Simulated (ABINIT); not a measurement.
# HfN (Fm-3m) in ABINIT: notebook

One crystal, HfN, is run at these levels: PBEsol, LDA; tasks: relaxation of cell and atoms, single point.

Program: ABINIT 10.8.3 (patched build). These are calculated values, not measurements. Logs are shortened: lines on timing, memory, paths and dates and some standing lists are left out, and cuts for length are marked. The log counts tension as positive stress, the text compression.

## Step 1: Starting point

The structure is cubic, space group Fm-3m (No. 225). The conventional cell has a = 4.512 Å, b = 4.512 Å, c = 4.512 Å, α = 90.00°, β = 90.00°, γ = 90.00°. Around Hf (site symmetry m-3m) lie 6 N at 2.26 Å. N (site symmetry m-3m) has 6 Hf at 2.26 Å as nearest neighbours.

## Step 2: Relaxation of cell and atoms, PBEsol

The input, run.abi:

```
# Pseudopotentials
pp_dirpath "./"
pseudos "Hf.upf, N.upf"

# Structure
acell 3*1.0
rprim
     0.0000000000     4.2632221372     4.2632221372
     4.2632221372     0.0000000000     4.2632221372
     4.2632221372     4.2632221372     0.0000000000
ntypat 2
znucl 72 7
natom 2
typat 1 2
chkprim 0
chksymtnons 0
tolsym 1.0e-6
xred
            0.0            0.0            0.0
            1/2            1/2            1/2

# Plane-wave basis
ecut 1142.878222 eV
ecutsm 0.5

# k points
kptopt 1
ngkpt 8 8 8
nshiftk 1
shiftk 0.0 0.0 0.0

# Exchange and correlation
ixc -116133

# Bands and occupations
nband 13
occopt 3
tsmear 0.05 eV

# SCF cycle
nstep 80
tolvrs 1.0e-12

# Output
iomode 3
prteig 0
prtebands 0
prtwf 0
prtden 0

# Relaxation
ionmov 2
optcell 2
ntime 50
tolmxf 2.0e-5
dilatmx 1.08
```

Potentials or basis: PseudoDojo NC SR PBEsol v0.4.1 standard.

Started as:

```sh
$ abinit run.abi > log 2>&1
```

run.abo:

```text
.Version 10.8.3 of ABINIT
 Symmetries : space group Fm -3 m (#225); Bravais cF (face-center cubic)
================================================================================
 Values of the parameters that define the memory need of the present run
     intxc =       0    ionmov =       2      iscf =       7    lmnmax =       8
     lnmax =       8     mgfft =      40  mpssoang =       4    mqgrid =    3001
     natom =       2  nloc_mem =       1    nspden =       1   nspinor =       1
    nsppol =       1      nsym =      48    n1xccc =    2501    ntypat =       2
    occopt =       3   xclevel =       2
       mpw =        2573          nfft =       64000          nkpt =          29
================================================================================
================================================================================

--------------------------------------------------------------------------------
------------- Echo of variables that govern the present computation ------------
--------------------------------------------------------------------------------
 -outvars: echo values of preprocessed input variables --------
            acell      1.0000000000E+00  1.0000000000E+00  1.0000000000E+00 Bohr
              amu      1.78490000E+02  1.40067400E+01
          chkprim           0
      chksymtnons           0
          dilatmx      1.08000000E+00
             ecut      4.20000000E+01 Hartree
           ecutsm      5.00000000E-01 Hartree
           ionmov           2
              ixc     -116133
         kptrlatt        8    0    0      0    8    0      0    0    8
          kptrlen      4.82328525E+01
            natom           2
            nband          13
            ngfft          40      40      40
             nkpt          29
            nstep          80
             nsym          48
            ntime          50
           ntypat           2
           occopt           3
          optcell           2
           prtden           0
        prtebands           0
           prteig           0
            prtwf           0
            rprim      0.0000000000E+00  4.2632221372E+00  4.2632221372E+00
                       4.2632221372E+00  0.0000000000E+00  4.2632221372E+00
                       4.2632221372E+00  4.2632221372E+00  0.0000000000E+00
          spgroup         225
           tolmxf      2.00000000E-05
           tolsym      1.00000000E-06
           tolvrs      1.00000000E-12
           tsmear      1.83746611E-03 Hartree
            typat      1  2
           xangst      0.0000000000E+00  0.0000000000E+00  0.0000000000E+00
                       2.2559999985E+00  2.2559999985E+00  2.2559999985E+00
            xcart      0.0000000000E+00  0.0000000000E+00  0.0000000000E+00
                       4.2632221372E+00  4.2632221372E+00  4.2632221372E+00
             xred      0.0000000000E+00  0.0000000000E+00  0.0000000000E+00
                       5.0000000000E-01  5.0000000000E-01  5.0000000000E-01
[... 330 lines left out ...]

 Difference of energy with previous step (new-old):
           Absolute (Ha)=-1.16401E-06
           Relative     =-1.74103E-08

 At Broyd/MD step   3, gradients are converged :
  max grad (force/stress) = 1.3900E-05 < tolmxf= 2.0000E-05 ha/bohr (free atoms)

================================================================================

 ----iterations are completed or convergence reached----

 Mean square residual over all n,k,spin=   40.270E-10; max=  15.179E-07
 reduced coordinates (array xred) for    2 atoms
       0.000000000000      0.000000000000      0.000000000000
       0.500000000000      0.500000000000      0.500000000000
 rms dE/dt=  0.0000E+00; max dE/dt=  0.0000E+00; dE/dt below (all hartree)
    1       0.000000000000      0.000000000000      0.000000000000
    2       0.000000000000      0.000000000000      0.000000000000

 cartesian coordinates (angstrom) at end:
    1      0.00000000000000     0.00000000000000     0.00000000000000
    2      2.24919825748603     2.24919825748603     2.24919825748603

 cartesian forces (hartree/bohr) at end:
    1     -0.00000000000000    -0.00000000000000    -0.00000000000000
    2     -0.00000000000000    -0.00000000000000    -0.00000000000000
 frms,max,avg= 0.0000000E+00 0.0000000E+00   0.000E+00  0.000E+00  0.000E+00 h/b

 cartesian forces (eV/Angstrom) at end:
    1     -0.00000000000000    -0.00000000000000    -0.00000000000000
    2     -0.00000000000000    -0.00000000000000    -0.00000000000000
 frms,max,avg= 0.0000000E+00 0.0000000E+00   0.000E+00  0.000E+00  0.000E+00 e/A
 length scales=  6.010929074086  6.010929074086  6.010929074086 bohr
              =  3.180846680203  3.180846680203  3.180846680203 angstroms
 Fermi (or HOMO) energy (hartree) =   0.51421   Average Vxc (hartree)=  -0.49464
 Eigenvalues (hartree) for nkpt=  29  k points:
 kpt#   1, nband= 13, wtk=  0.00195, kpt=  0.0000  0.0000  0.0000 (reduced coord)
  -1.78696   -0.62503   -0.62503   -0.62503   -0.12902    0.40475    0.40475    0.40475
   0.50047    0.50047    0.50047    0.58454    0.58708
      occupation numbers for kpt#   1
   2.00000    2.00000    2.00000    2.00000    2.00000    2.00000    2.00000    2.00000
   1.99887    1.99887    1.99887    0.00000    0.00000
 prteigrs : prtvol=0 or 1, do not print more k-points.

--- !EnergyTerms
iteration_state     : {dtset: 1, itime: 3, icycle: 1, }
comment             : Components of total free energy in Hartree
kinetic             :  2.16889138302054E+01
hartree             :  6.70341769336205E+00
xc                  : -1.72904226147046E+01
Ewald energy        : -5.32665339526338E+01
psp_core            :  3.01716815267436E+00
local_psp           : -2.93327679758348E+01
non_local_psp       :  1.62308894385736E+00
internal            : -6.68571359230740E+01
'-kT*entropy'       : -2.53694981506473E-04
total_energy        : -6.68573896180555E+01
total_energy_eV     : -1.81928225229495E+03
band_energy         : -5.26174026053221E+00
...

 Cartesian components of stress tensor (hartree/bohr^3)
  sigma(1 1)= -1.38999601E-07  sigma(3 2)=  0.00000000E+00
  sigma(2 2)= -1.38999601E-07  sigma(3 1)=  0.00000000E+00
  sigma(3 3)= -1.38999601E-07  sigma(2 1)=  0.00000000E+00

-Cartesian components of stress tensor (GPa)         [Pressure=  4.0895E-03 GPa]
- sigma(1 1)= -4.08950946E-03  sigma(3 2)=  0.00000000E+00
- sigma(2 2)= -4.08950946E-03  sigma(3 1)=  0.00000000E+00
- sigma(3 3)= -4.08950946E-03  sigma(2 1)=  0.00000000E+00

== END DATASET(S) ==============================================================
================================================================================

 -outvars: echo values of variables after computation  --------
            acell      6.0109290741E+00  6.0109290741E+00  6.0109290741E+00 Bohr
           etotal     -6.6857389618E+01
            fcart     -0.0000000000E+00 -0.0000000000E+00 -0.0000000000E+00
                      -0.0000000000E+00 -0.0000000000E+00 -0.0000000000E+00
            rprim      0.0000000000E+00  7.0710678119E-01  7.0710678119E-01
                       7.0710678119E-01  0.0000000000E+00  7.0710678119E-01
                       7.0710678119E-01  7.0710678119E-01  0.0000000000E+00
           strten     -1.3899960145E-07 -1.3899960146E-07 -1.3899960144E-07
                       0.0000000000E+00  0.0000000000E+00  0.0000000000E+00
           xangst      0.0000000000E+00  0.0000000000E+00  0.0000000000E+00
                       2.2491982575E+00  2.2491982575E+00  2.2491982575E+00
             xred      0.0000000000E+00  0.0000000000E+00  0.0000000000E+00
                       5.0000000000E-01  5.0000000000E-01  5.0000000000E-01
 Calculation completed.
```

It took 89 s on 1 thread of Arm Neoverse V1, shared host; peak memory 0.09 GiB.

Results:

| Property | Result |
| --- | --- |
| Free energy | -1819.2823 eV |
| Relaxed volume | 11.38 Å³/atom |
| Relaxed cell | a = 3.181 Å, b = 3.181 Å, c = 3.181 Å, α = 60.00°, β = 60.00°, γ = 60.00° |
| Space group after relaxing (to 0.05 Å) | Fm-3m (No. 225) |
| Energy gained by relaxing | 0.8 meV/atom |
| Ionic steps | 3 |
| Pressure after relaxing | 0.0 GPa |
| Band gap on the k mesh | none (metal or under the smearing width) |

Step by step:
```
step  energy change (eV)  largest force (eV/Å)  pressure (GPa)  volume (Å³)
   1              0.0000                0.0000           -2.55        22.96
   2             -0.0016                0.0000           -0.36        22.79
   3             -0.0017                0.0000            0.00        22.76
```

Final structure:
```
CELL_PARAMETERS angstrom
0.00000 2.24920 2.24920
2.24920 0.00000 2.24920
2.24920 2.24920 0.00000
ATOMIC_POSITIONS crystal
Hf 0.00000 0.00000 0.00000
N 0.50000 0.50000 0.50000
```

The run has no spin-orbit coupling, so splittings on Hf are missing.

## Step 3: Single point, PBEsol (cell relaxed)

The input, run.abi:

```
# Pseudopotentials
pp_dirpath "./"
pseudos "Hf.upf, N.upf"

# Structure
acell 3*1.0
rprim
     0.0000000000     4.2503687114     4.2503687114
     4.2503687114     0.0000000000     4.2503687114
     4.2503687114     4.2503687114     0.0000000000
ntypat 2
znucl 72 7
natom 2
typat 1 2
xred
     0.0000000000     0.0000000000     0.0000000000
     0.5000000000     0.5000000000     0.5000000000
chkprim 0
chksymtnons 0
tolsym 1.0e-6

# Plane-wave basis
ecut 42.0

# k points
kptopt 1
ngkpt 8 8 8
nshiftk 1
shiftk 0.0 0.0 0.0

# Exchange and correlation
ixc -116133

# Bands and occupations
nband 13
occopt 3
tsmear 0.05 eV

# SCF cycle
nstep 100
tolvrs 1.0e-10

# Output
iomode 3
prtwf 0
prtden 0
prteig 0
prtebands 0
enunit 2
```

Potentials or basis: PseudoDojo NC SR PBEsol v0.4.1 standard.

Started as:

```sh
$ abinit run.abi > log 2>&1
```

Wall time 25 s (1 thread of Arm Neoverse V1, shared host); peak memory 0.07 GiB.

Results (log left out):

* Free energy: -1819.2823 eV
* Pressure: 0.0 GPa
* Band gap on the k mesh: none (metal or under the smearing width)
* Valence electrons inside the program's atomic spheres: Hf 8.47; N 5.24

Levels at points of the mesh, in eV from the Fermi level:
| k point | band 5 | band 6 | band 7 | band 8 | band 9 | band 10 | band 11 | band 12 | band 13 |
| --- | --- | --- | --- | --- | --- | --- | --- | --- | --- |
| (0.00, 0.00, 0.00) | -17.50 | -2.98 | -2.98 | -2.98 | -0.37 | -0.37 | -0.37 | 1.94 | 1.98 |
| (0.50, 0.00, 0.00) | -14.64 | -8.99 | -6.26 | -6.26 | 3.34 | 3.77 | 3.77 | 4.49 | 9.01 |
| (0.50, 0.50, 0.00) | -16.40 | -5.40 | -3.90 | -3.66 | -3.66 | 4.17 | 5.65 | 5.65 | 5.75 |

The run has no spin-orbit coupling, so splittings on Hf are missing.

## Step 4: Relaxation of cell and atoms, LDA

The input, run.abi:

```
# Pseudopotentials
pp_dirpath "./"
pseudos "Hf.upf, N.upf"

# Structure
acell 6.0291065658 6.0291065658 6.0291065658
rprim
     0.0000000000     0.7071067812     0.7071067812
     0.7071067812     0.0000000000     0.7071067812
     0.7071067812     0.7071067812     0.0000000000
ntypat 2
znucl 72 7
natom 2
typat 1 2
chkprim 0
chksymtnons 0
tolsym 1.0e-6
xred
            0.0            0.0            0.0
            1/2            1/2            1/2

# Plane-wave basis
ecut 1142.878222 eV
ecutsm 0.5

# k points
kptopt 1
ngkpt 8 8 8
nshiftk 1
shiftk 0.0 0.0 0.0

# Exchange and correlation
ixc 7

# Bands and occupations
nband 13
occopt 3
tsmear 0.05 eV

# SCF cycle
nstep 80
tolvrs 1.0e-12

# Output
iomode 3
prteig 0
prtebands 0
prtwf 0
prtden 0

# Relaxation
ionmov 2
optcell 2
ntime 50
tolmxf 2.0e-5
dilatmx 1.08
```

Potentials or basis: PseudoDojo NC SR LDA v0.4.1 standard.

Started as:

```sh
$ mpirun --bind-to none -np 4 abinit run.abi > log 2>&1
```

Run time: 36 s. Hardware: 4 MPI ranks of Arm Neoverse V1, shared host; peak memory 0.28 GiB.

Results (log left out):

```yaml
Free_energy: -1822.1476 eV
Relaxed_volume: 11.00 Å³/atom
Relaxed_cell: a = 3.145 Å, b = 3.145 Å, c = 3.145 Å, α = 60.00°, β = 60.00°, γ = 60.00°
Space_group_after_relaxing_to_0.05_Å: Fm-3m (No. 225)
Energy_gained_by_relaxing: 18.9 meV/atom
Ionic_steps: 4
Pressure_after_relaxing: 0.0 GPa
Band_gap_on_the_k_mesh: none (metal or under the smearing width)
```

The path:
```csv
step,energy change (eV),largest force (eV/Å),pressure (GPa),volume (Å³)
1,0.0000,0.0000,-12.11,22.96
2,-0.0371,0.0000,-1.69,22.12
3,-0.0378,0.0000,0.10,22.00
4,-0.0378,0.0000,0.00,22.00
```

Final structure:
```xyz
2
Lattice="0.0000 2.2241 2.2241 2.2241 0.0000 2.2241 2.2241 2.2241 0.0000" Properties=species:S:1:pos:R:3 pbc="T T T"
Hf    0.0000    0.0000    0.0000
N     2.2241    2.2241    2.2241
```

## Step 5: The runs side by side

| task | level | potentials or basis | cell | cell freedom (optcell) | optimiser (ionmov) | cutoff smearing ecutsm (Ha) | force stop (Ha/bohr) | gap on the mesh (eV) | pressure (GPa) | relaxed volume (Å³/atom) |
| --- | --- | --- | --- | --- | --- | --- | --- | --- | --- | --- |
| relaxation of cell and atoms | PBEsol | PseudoDojo NC SR PBEsol v0.4.1 standard | relaxed | 2 | 2 | 0.5 | 2e-05 | none | 0.0 | 11.38 |
| single point | PBEsol | PseudoDojo NC SR PBEsol v0.4.1 standard | cell relaxed | - | - | - | - | none | 0.0 | - |
| relaxation of cell and atoms | LDA | PseudoDojo NC SR LDA v0.4.1 standard | relaxed | 2 | 2 | 0.5 | 2e-05 | none | 0.0 | 11.00 |

Alike in all rows: no spin polarisation; k mesh 8 × 8 × 8; cutoff (eV) 1143; smearing fermi-dirac 0.05 eV.

Total energies depend on the potentials used, so only differences within one code and one set of settings carry meaning.
